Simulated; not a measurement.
## InGaP2: the effect of functional

InGaP2:

```xyz
4
Lattice="2.0408 1.1783 6.6783 -2.0408 1.1783 6.6783 0.0000 -2.3565 6.6783" Properties=species:S:1:pos:R:3 pbc="T T T"
In    0.0000    0.0000   10.0125
Ga    0.0000    0.0000   20.0305
P     0.0000    0.0000    7.4137
P     0.0000    0.0000   17.6392
```

The cell comes from a database or a generator and needn't be the stable form of this composition.

The cell isn't the ideal one: volume scaled by 1.02.

Alike in all runs:

- Program: an electronic-structure code
- Task: single point
- Potentials or basis: built-in PAW
- k mesh: 8 × 8 × 8
- Occupations: fermi-dirac, width 0.05 eV
- Spin: no spin polarisation

Problem. One run gave: gap on the mesh 0.26 eV; pressure -5.5 GPa; largest force 0.08 eV/Å. Which functional did it use?
A. LDA
B. r2SCAN
C. PBEsol

Solution. A.

```tsv
functional	cutoff	gap on the mesh (eV)	pressure (GPa)	largest force (eV/Å)
LDA	420 eV (not typed: the program's choice for these potentials)	0.26	-5.5	0.08
PBEsol	420 eV (not typed: the program's choice for these potentials)	0.37	-3.8	0.07
r2SCAN	500 eV (not typed: the program's choice for these potentials)	0.83	-3.2	0.07
```

Caveats: spin-orbit coupling is left out, which moves the levels of the heavy elements; the PAW data sets come from PBE, with cores solved anew for the run's functional, which leaves a small shift of forces and pressure.

A k mesh can miss the band edges.

Runs at the PBE level aren't shown here.

Wall time of the runs with 4 atoms in the input: LDA single point, 7.7 s; PBEsol single point, 7.9 s; r2SCAN single point, 18 s. They ran on one thread of Intel Xeon at 2.3 GHz. Launch command: `dft run input.yaml --threads 1 --pin off --max-ram 3584MiB --backend cpu --events-out ev --progress --plain --runs-dir out`. Each time covers all that its run computed. The hosts were shared, so the times are rough. The program was a development build.
